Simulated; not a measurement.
# MoSe2: response to strain

Aim: deform MoSe2 (zz strain of +1 %) and compute stress, forces and field gradients with LAPW, PAW and all-electron datasets made for the crystal.

Computed with an electronic-structure code (DFT LDA, scalar-relativistic, unless a step's input says otherwise).

## Step 1: The structure to begin with

Symmetry: R3m, No. 160, trigonal system. Conventional cell: a = 3.292 Å, b = 3.292 Å, c = 19.392 Å, α = 90.00°, β = 90.00°, γ = 120.00°. Around Mo (site symmetry 3m) lie 6 Se at 2.49 Å. Around Se (site symmetry 3m) lie 3 Mo at 2.49 Å.

As a file:

```xyz
3
Lattice="1.6460 0.9503 6.4640 -1.6460 0.9503 6.4640 0.0000 -1.9006 6.4640" Properties=species:S:1:pos:R:3 pbc="T T T"
Mo    0.0000    0.0000   12.9286
Se    0.0000    0.0000    4.8551
Se    0.0000    0.0000    8.0806
```

Atoms are numbered in the order of the input: Mo1, Se2, Se3.

## Step 2: The deformed structure

Space group R3m before, R3m after.

## Step 3: All-electron LAPW

input.yaml reads:

```yaml
crystal:
  lattice:
    - [1.6460009463, 0.9503190894, 6.52864]
    - [-1.6460009463, 0.9503190894, 6.52864]
    - [0.0, -1.9006381789, 6.52864]
  atoms:
    - { symbol: Mo, position: [0.6667, 0.6667, 0.6667] }
    - { symbol: Se, position: [0.2503666667, 0.2503666667, 0.2503666667] }
    - { symbol: Se, position: [0.4167, 0.4167, 0.4167] }
kpoints:
  mp_grid: { grid: [13, 13, 13] }
  band_path:
    path:
      - [0.0, 0.0, 0.0]
      - [-0.5, -0.5, -0.5]
      - [-0.5, -0.1807921138, -0.8192078862]
      - [-0.1807921138, 0.1807921138, -0.5]
      - [0.0, 0.0, -0.5]
      - [0.0, 0.0, 0.0]
      - [0.0, 0.3403960569, -0.3403960569]
      - [-0.3403960569, 0.0, -0.6596039431]
      - [-0.5, 0.0, -0.5]
    npoints: 5
scf:
  occupations: { method: fermi_dirac, width: 0.08 }
hamiltonian:
  xc: lda
  pseudopotentials: { kind: all_electron, lapw: { basis_error: 0.001 } }
output:
  forces: true
  stress: true
  eigenvalues: true
```

Started as:

```bash
> dft run input.yaml --threads 1 --pin off --max-ram 6144MiB --backend cpu --events-out ev --progress --plain --runs-dir out
```

Log:

```text
LAPW: plane waves up to 8.761 Å⁻¹, error target 1.0e-3 eV per atom; small_component_spin mean_spin; Se in spheres of 1.235 Å, 24 of its electrons in bands, Dirac shells []; Mo in spheres of 1.266 Å, 30 of its electrons in bands, Dirac shells []
Engine: dft
Pseudopotentials: kind: all_electron
Pseudopotential: Mo, LAPW, valence charge 30, Koelling and Harmon's equation, gaussian nucleus
Pseudopotential: Se, LAPW, valence charge 24, Koelling and Harmon's equation, gaussian nucleus
Functional definition: SPW92
  exchange = slater_x
  correlation = pw_c
Crystal: 3 atoms, lattice volume = 61.274 Å³
Basis set: ecut = 292.41302961063957 eV, 709 PW (Γ), FFT grids on a1−a3, a2−a3, a3, exchange–correlation at level 2
Bands: 47, of which v1, the nominal top of the filled ones, is band 39 counted from 1 (38 counted from 0)
Symmetry: 6 space group operations
Space group: R3m (ITA 160), of the structure as read, at distance tolerance 3.9e-5 Å
k-points: 231 of 2197 (time reversal used)
Non-local potential: Mo, projectors of the file, none
Non-local potential: Se, projectors of the file, none
Initial density: superposition of atomic densities (chi_scale 0.1, normalization cell, long waves kept (reshape's long-wave potential 0.19 eV rms))
Initial wavefunctions: plane waves of lowest kinetic energy (no species holds an atomic orbital)
Functional: x = slater, c = lda
iter 1 solved again at ethr=2.63e-3 eV; its pass at ethr=1.00e-1 eV (dr2=2.05e0 eV) is discarded
SCF iter   1: F=—  HF=-242147.863418 eV  |F-HF|=—  |Δ(HF+E_count)|=         —  Δρ=5.05e-2  dr2=2.05e0  ethr=2.63e-3  ⟨swp⟩=2.0  Hψ=67451  notcnv=0
preconditioner: auto → Resta (q_TF=auto, 2.840 Å⁻¹)  ε∞=4.3  [insulator: Δε(μ)=0.888 eV  Ē_g=11.087 eV  σ=0.080 eV  W_gap=0.99  n_scr=28 (ndim 8)  ℏωp=20.1 eV  f_vac=0.145  D(μ)=0.00/eV (n_scr^D=0)  ε∞_Penn≈4.3]
SCF iter   2: F=—  HF=-242147.406980 eV  |F-HF|=—  |Δ(HF+E_count)|=   4.56e-1  Δρ=3.08e-2  dr2=2.74e0  ethr=2.63e-3  ⟨swp⟩=2.6  Hψ=34116  notcnv=0
SCF iter   3: F=—  HF=-242146.987050 eV  |F-HF|=—  |Δ(HF+E_count)|=   4.20e-1  Δρ=1.63e-2  dr2=2.39e-1  ethr=2.63e-3  ⟨swp⟩=2.1  Hψ=30280  notcnv=0
iter 4 solved again at ethr=1.50e-5 eV; its pass at ethr=3.06e-4 eV (dr2=1.17e-2 eV) is discarded
SCF iter   4: F=—  HF=-242146.907598 eV  |F-HF|=—  |Δ(HF+E_count)|=         —  Δρ=2.47e-3  dr2=1.17e-2  ethr=1.50e-5  ⟨swp⟩=2.0  Hψ=56143  notcnv=0
the basis was enlarged: its passes take 131.8 KiB over the memory plan, 1 of 1 planned eigensolver slots
SCF iter   5: F=—  HF=-242146.905525 eV  |F-HF|=—  |Δ(HF+E_count)|=   2.07e-3  Δρ=1.43e-3  dr2=2.41e-3  ethr=1.49e-5  ⟨swp⟩=2.0  Hψ=32137  notcnv=0
SCF iter   6: F=—  HF=-242146.904962 eV  |F-HF|=—  |Δ(HF+E_count)|=   5.64e-4  Δρ=7.35e-4  dr2=7.22e-4  ethr=3.09e-6  ⟨swp⟩=2.0  Hψ=32134  notcnv=0
SCF iter   7: F=—  HF=-242146.904885 eV  |F-HF|=—  |Δ(HF+E_count)|=   7.66e-5  Δρ=1.58e-4  dr2=5.08e-5  ethr=9.26e-7  ⟨swp⟩=2.0  Hψ=32134  notcnv=0
SCF iter   8: F=—  HF=-242146.904884 eV  |F-HF|=—  |Δ(HF+E_count)|=   1.07e-6  Δρ=9.91e-5  dr2=1.58e-5  ethr=6.51e-8  ⟨swp⟩=2.0  Hψ=32134  notcnv=0
SCF iter   9: F=—  HF=-242146.904881 eV  |F-HF|=—  |Δ(HF+E_count)|=   2.44e-6  Δρ=1.53e-5  dr2=2.65e-7  ethr=2.03e-8  ⟨swp⟩=2.0  Hψ=32134  notcnv=0
SCF iter  10: F=—  HF=-242146.904881 eV  |F-HF|=—  |Δ(HF+E_count)|=   3.80e-8  Δρ=7.41e-6  dr2=7.34e-8  ethr=3.39e-10  ⟨swp⟩=2.3  Hψ=32232  notcnv=0
SCF iter  11: F=-242146.904881 eV  HF=-242146.904881 eV  |F-HF|=6.69e-10  |Δ(HF+E_count)|=   1.11e-8  Δρ=3.05e-6  dr2=8.48e-9  ethr=9.40e-11  ⟨swp⟩=2.1  Hψ=32165  notcnv=0
SCF 1 converged in 11 iterations: F = -242146.904881 eV  dr2 = 8.48e-9
NSCF: frozen V_eff on 41 k-points
SCF converged after 11 iterations
Free energy (F): -242146.904881 eV
Harris-Foulkes:  -242146.904881 eV  (|F-HF|=6.69e-10)
Internal energy: -242146.904777 eV  (E = F + TS)
E sigma→0 (E₀):  -242146.904829 eV
Entropy (-TS):   -0.000105 eV (-0.035 meV/atom)
Fermi energy:    13.418339 eV
--- Per-component energies (eV) ---
  E_band       = -7400.585649
  E_kinetic    = 249190.497762
  E_xc         = -7875.345993
  E_electrostatic = -483462.056545  (all electrons and nuclei)
  E_smearing   = -0.000105  (= −TS)
  E_closure    = 0.000000  (closes the sum)
  E_atoms      = -242124.243488  (free atoms, spherical and without spin; not in F)
  Σ components = -242146.904881   (vs F -242146.904881, Δ=0.00e0)
  Basis errors (estimates in eV, not in F): energy 4.1e-4 per atom: plane waves 3.5e-4 (2.0e-4 summed), levels above the bands 2.9e-49, relativity 6.2e-9, radial functions 5.8e-5, core shells 1.4e-6; eigenvalues (radial functions only) 1.1e-6; not estimated: angular momenta, meshes, grids; target (lapw.basis_error) 1.0e-3; muffin-tin radii Se 1.235 Å, Mo 1.266 Å
--- Forces (eV/Å), atoms counted from 1 ---
  atom   1  Mo     0.00000000    -0.00000000     0.10421968
  atom   2  Se    -0.00000000     0.00000000    -0.31478314
  atom   3  Se     0.00000000    -0.00000000     0.21057018
  max |Σ_I F_I| component: 6.72e-6 eV/Å
--- Stress (GPa, compression-positive) ---
       -2.223672       0.000000       0.000000
        0.000000      -2.223672      -0.000000
        0.000000      -0.000000       1.003900
  P = ⅓ Tr σ = -1.1478 GPa (-11.478 kbar)
--- Band table (eV; the first three rows and the last of 231) ---
  k-point 0: bands = ["-362.4450", "-362.4187", "-362.4187", "-204.9988", "-204.9988", "-204.9914", "-204.9738", "-204.9738", "-194.0625", "-194.0611", "-134.1164", "-134.1164", "-134.1152", "-134.1152", "-134.0676", "-134.0654", "-48.0390", "-34.8858", "-34.8858", "-34.8843", "-34.8843", "-34.8516", "-34.8516", "-34.8492", "-34.8492", "-34.8374", "-34.8335", "-22.2686", "-22.0768", "-22.0768", "-1.9302", "-0.5299", "6.5218", "10.2747", "10.2747", "11.3064", "11.3064", "11.9666", "12.1322", "15.4597", "15.4597", "15.8922", "15.8922", "18.0887", "20.8924", "20.9890", "23.6205"]
  k-point 1: bands = ["-362.4450", "-362.4187", "-362.4187", "-204.9988", "-204.9988", "-204.9914", "-204.9738", "-204.9738", "-194.0625", "-194.0611", "-134.1164", "-134.1164", "-134.1152", "-134.1152", "-134.0676", "-134.0654", "-48.0376", "-34.8858", "-34.8856", "-34.8843", "-34.8840", "-34.8517", "-34.8517", "-34.8493", "-34.8492", "-34.8373", "-34.8334", "-22.2650", "-22.0930", "-22.0805", "-1.8459", "-0.4934", "6.6274", "10.0658", "10.3605", "10.9372", "11.1673", "11.9573", "12.3355", "15.2772", "15.4440", "15.5846", "15.7713", "18.5944", "21.0675", "21.4192", "23.3508"]
  k-point 2: bands = ["-362.4450", "-362.4187", "-362.4187", "-204.9988", "-204.9988", "-204.9914", "-204.9738", "-204.9738", "-194.0625", "-194.0611", "-134.1164", "-134.1164", "-134.1152", "-134.1152", "-134.0676", "-134.0654", "-48.0338", "-34.8857", "-34.8849", "-34.8843", "-34.8833", "-34.8518", "-34.8517", "-34.8495", "-34.8493", "-34.8369", "-34.8331", "-22.2551", "-22.1373", "-22.0905", "-1.6028", "-0.3883", "6.9171", "9.5414", "10.2726", "10.6045", "10.8277", "11.9308", "12.3026", "14.6967", "15.2039", "15.4535", "15.8910", "19.4554", "21.3848", "22.0349", "22.8788"]
  k-point 230: bands = ["-362.4450", "-362.4187", "-362.4187", "-204.9988", "-204.9988", "-204.9914", "-204.9738", "-204.9738", "-194.0625", "-194.0611", "-134.1164", "-134.1164", "-134.1152", "-134.1152", "-134.0676", "-134.0654", "-48.0376", "-34.8858", "-34.8856", "-34.8843", "-34.8840", "-34.8517", "-34.8517", "-34.8492", "-34.8491", "-34.8371", "-34.8336", "-22.2651", "-22.0930", "-22.0805", "-1.6313", "-0.8250", "7.5924", "9.6357", "10.0483", "10.3450", "11.1935", "11.3667", "12.9141", "15.2976", "15.5632", "15.6067", "15.7238", "19.0335", "21.7185", "22.5548", "22.8580"]
```

It took 3.9 min on 1 thread of Intel Xeon Platinum 8488C (Sapphire Rapids), shared host; peak memory 1.2 GiB.

Read from it: pressure -1.15 GPa; gap 0.91 eV, indirect from T to Γ–S0; largest force 0.315 eV/Å.

## Step 4: Frozen-core PAW

input.yaml reads:

```yaml
crystal:
  lattice:
    - [1.6460009463, 0.9503190894, 6.52864]
    - [-1.6460009463, 0.9503190894, 6.52864]
    - [0.0, -1.9006381789, 6.52864]
  atoms:
    - { symbol: Mo, position: [0.6667, 0.6667, 0.6667] }
    - { symbol: Se, position: [0.2503666667, 0.2503666667, 0.2503666667] }
    - { symbol: Se, position: [0.4167, 0.4167, 0.4167] }
kpoints:
  mp_grid: { grid: [13, 13, 13] }
scf:
  occupations: { method: fermi_dirac, width: 0.08 }
hamiltonian:
  xc: lda
  pseudopotentials: { kind: paw }
output:
  forces: true
  stress: true
  eigenvalues: true
  efg: { contact_densities: true }
```

Started as:

```bash
> dft run input.yaml --threads 1 --pin off --max-ram 6144MiB --backend cpu --events-out ev --progress --plain --runs-dir out
```

Log:

```text
basis.fft_grid_basis auto: the FFT boxes are laid along the combinations [[1, 0, -1], [0, 1, -1], [0, 0, 1]] of the cell's own vectors, 3.292, 3.292 and 6.800 Å long. The dense box has 24×24×48 points. Along the cell's own vectors, as sized, it would have 48×48×48, 4.00 times as many. Of the 6 symmetry operations that the crystal satisfies within crystal.symmetry.tolerance (time reversal apart; of a slab, those that keep its plane) the dense box along the cell's own vectors carries 6, and the one as laid loses 4 of those. basis.fft_grid_basis: typed keeps the cell's own vectors: state it where this run's energies or levels are differenced outside the engine with another run's, or held beside a run that keeps those vectors.
Mo: output.efg is read without spin–orbit coupling, which moves field gradients at and beside such atoms by some per cent and up to a factor of two; PAW files take it under magnetization.noncollinear and magnetization.spin_orbit
[... 1 set-up line as earlier in the session ...]
Pseudopotentials: kind: paw
Pseudopotential: Mo, paw, valence charge 14, recommended cutoff 420 eV (normal)
Pseudopotential: Se, paw, valence charge 16, recommended cutoff 420 eV (normal)
[... 3 set-up lines as earlier in the session ...]
Crystal: 3 atoms, lattice volume = 61.274 Å³
Basis set: ecut = 420 eV, 1209 PW (Γ), FFT grids on a1−a3, a2−a3, a3
Bands: 28, of which v1, the nominal top of the filled ones, is band 23 counted from 1 (22 counted from 0)
[... 2 set-up lines as earlier in the session ...]
k-points: 231 of 2197 (time reversal used)
Non-local potential: Mo, projectors of the file, l = 0: 3, l = 1: 2, l = 2: 2, l = 3: 1
Non-local potential: Se, projectors of the file, l = 0: 2, l = 1: 2, l = 2: 3, l = 3: 1
PAW form: soft (Blöchl's): semilocal exchange-correlation on the pseudo side does not see the compensation charge
PAW frozen core: Mo, regenerated for the run's functional, and the local potential with it (the file was generated under x = pbe(κ = 0.804, μ = 0.2195149727645171), c = pbe(β = 0.06672455060314922))
PAW frozen core: Se, regenerated for the run's functional, and the local potential with it (the file was generated under x = pbe(κ = 0.804, μ = 0.2195149727645171), c = pbe(β = 0.06672455060314922))
PAW one-centre angular grid: Mo, 590 points (default); XC on 64 Gauss nodes
PAW one-centre angular grid: Se, 590 points (default); XC on 64 Gauss nodes
Initial density: superposition of atomic densities (neutral atoms: chi_scale 0, normalization atom), corrected by the library's trained network
Initial wavefunctions: pseudopotential atomic-orbital guess
[... 1 set-up line as earlier in the session ...]
SCF iter   1: F=—  HF=-15611.531983 eV  |F-HF|=—  |Δ(HF+E_count)|=         —  Δρ=7.14e-3  dr2=1.45e-2  ethr=1.77e-3  ⟨swp⟩=5.6  Hψ=25475  notcnv=0
preconditioner: auto → Resta (q_TF=auto, 2.601 Å⁻¹)  ε∞=6.4  [insulator: Δε(μ)=0.920 eV  Ē_g=8.696 eV  σ=0.080 eV  W_gap=0.99  n_scr=22 (ndim 8)  ℏωp=20.1 eV  f_vac=0.067  D(μ)=0.00/eV (n_scr^D=0)  ε∞_Penn≈6.4]
SCF iter   2: F=—  HF=-15611.532373 eV  |F-HF|=—  |Δ(HF+E_count)|=   3.90e-4  Δρ=3.75e-3  dr2=3.66e-3  ethr=3.15e-5  ⟨swp⟩=2.0  Hψ=9040  notcnv=0
SCF iter   3: F=—  HF=-15611.532528 eV  |F-HF|=—  |Δ(HF+E_count)|=   1.56e-4  Δρ=1.86e-3  dr2=1.02e-3  ethr=7.95e-6  ⟨swp⟩=2.7  Hψ=8945  notcnv=0
SCF iter   4: F=—  HF=-15611.532575 eV  |F-HF|=—  |Δ(HF+E_count)|=   4.68e-5  Δρ=2.23e-4  dr2=2.14e-5  ethr=2.21e-6  ⟨swp⟩=2.1  Hψ=7917  notcnv=0
SCF iter   5: F=—  HF=-15611.532573 eV  |F-HF|=—  |Δ(HF+E_count)|=   1.90e-6  Δρ=9.03e-5  dr2=6.95e-6  ethr=4.64e-8  ⟨swp⟩=2.0  Hψ=11464  notcnv=0
SCF iter   6: F=—  HF=-15611.532573 eV  |F-HF|=—  |Δ(HF+E_count)|=   3.18e-7  Δρ=2.67e-5  dr2=7.52e-7  ethr=1.51e-8  ⟨swp⟩=2.0  Hψ=11343  notcnv=0
SCF iter   7: F=-15611.532573 eV  HF=-15611.532573 eV  |F-HF|=1.59e-8  |Δ(HF+E_count)|=   7.82e-8  Δρ=6.84e-6  dr2=6.67e-8  ethr=2.17e-10  ⟨swp⟩=3.1  Hψ=28307  notcnv=0
SCF 1 converged in 7 iterations: F = -15611.532573 eV  dr2 = 6.67e-8
SCF converged after 7 iterations
Free energy (F): -15611.532573 eV
Harris-Foulkes:  -15611.532573 eV  (|F-HF|=1.59e-8)
Internal energy: -15611.532467 eV  (E = F + TS)
E sigma→0 (E₀):  -15611.532520 eV
Entropy (-TS):   -0.000106 eV (-0.035 meV/atom)
Fermi energy:    12.343321 eV
--- Per-component energies (eV) ---
  E_band       = -841.018269
  E_kinetic    = 682.659960
  E_local      = -6158.845419  (includes V_loc(G=0)·N_el)
  E_nonlocal   = -1029.585287
  E_hartree    = 2906.812679
  E_xc         = -391.287310
  E_vxc        = -427.819244  (∫ρ·V_xc dr)
  E_paw        = -6743.736672  (= ΣΔE_a)
  E_vpaw       = 278.935706  (= ΣTr[D̂ρ^β])
  E_aug_tail   = -0.001178  (compensation charges beyond the density's cutoff)
  E_ewald      = -4882.456780
  E_core_change = 4.907541  (= ΣΔE_core)
  E_smearing   = -0.000106  (= −TS)
  E_closure    = 0.000000  (closes the sum)
  Σ components = -15611.532573   (vs F -15611.532573, Δ=0.00e0)
--- Forces (eV/Å), atoms counted from 1 ---
  atom   1  Mo     0.00000000    -0.00000000     0.10404681
  atom   2  Se    -0.00000000     0.00000000    -0.31049078
  atom   3  Se     0.00000000    -0.00000000     0.20640898
  max |Σ_I F_I| component: 3.50e-5 eV/Å
--- Stress (GPa, compression-positive) ---
       -2.255644       0.000000      -0.000000
        0.000000      -2.255644      -0.000000
       -0.000000      -0.000000       0.964144
  P = ⅓ Tr σ = -1.1824 GPa (-11.824 kbar)
--- PAW observables at the nuclei: V_zz in 10²¹ V/m², potentials from the cell's mean, atoms counted from 1 ---
  atom   1  Mo V_zz =    -7.739353   η = 0.0000   by run symmetry: allowed
            electrostatic potential = -6352.654263 V   contact ρ = 592707.555066 e/Å³
  atom   2  Se V_zz =   -10.691620   η = 0.0000   by run symmetry: allowed
            electrostatic potential = -4713.819192 V   contact ρ = 261631.958582 e/Å³
  atom   3  Se V_zz =   -10.818042   η = 0.0000   by run symmetry: allowed
            electrostatic potential = -4713.816631 V   contact ρ = 261632.012672 e/Å³
--- Band table (eV; the first three rows and the last of 231) ---
  k-point 0: bands = ["-49.1247", "-36.0019", "-36.0019", "-36.0001", "-36.0001", "-35.9646", "-35.9646", "-35.9618", "-35.9618", "-35.9496", "-35.9454", "-23.3572", "-23.1647", "-23.1647", "-3.0049", "-1.6044", "5.4488", "9.2002", "9.2002", "10.2318", "10.2318", "10.8921", "11.0587", "14.3848", "14.3848", "14.8159", "14.8159", "17.0143"]
  k-point 1: bands = ["-49.1233", "-36.0019", "-36.0017", "-36.0001", "-35.9998", "-35.9647", "-35.9647", "-35.9619", "-35.9618", "-35.9494", "-35.9453", "-23.3536", "-23.1808", "-23.1683", "-2.9207", "-1.5679", "5.5544", "8.9915", "9.2860", "9.8631", "10.0928", "10.8829", "11.2618", "14.2018", "14.3679", "14.5094", "14.6951", "17.5196"]
  k-point 2: bands = ["-49.1195", "-36.0018", "-36.0010", "-36.0000", "-35.9991", "-35.9648", "-35.9648", "-35.9622", "-35.9619", "-35.9491", "-35.9450", "-23.3437", "-23.2251", "-23.1783", "-2.6776", "-1.4626", "5.8441", "8.4673", "9.1987", "9.5299", "9.7532", "10.8564", "11.2291", "13.6210", "14.1276", "14.3775", "14.8152", "18.3797"]
  k-point 230: bands = ["-49.1233", "-36.0019", "-36.0017", "-36.0001", "-35.9998", "-35.9647", "-35.9647", "-35.9619", "-35.9618", "-35.9493", "-35.9454", "-23.3537", "-23.1808", "-23.1683", "-2.7063", "-1.8992", "6.5201", "8.5614", "8.9739", "9.2704", "10.1189", "10.2920", "11.8400", "14.2223", "14.4869", "14.5308", "14.6483", "17.9592"]
```

Run time: 21 s. Hardware: 1 thread of Intel Xeon Platinum 8488C (Sapphire Rapids), shared host; peak memory 0.64 GiB.

Read from it: pressure -1.18 GPa; gap on the k mesh 0.92 eV (an odd mesh misses the zone boundary); largest force 0.310 eV/Å; Vzz Mo1 -7.74 (η = 0.00), Se2 -10.69 (η = 0.00), Se3 -10.82 (η = 0.00) (10²¹ V/m²).

[end of part 1 of 2]
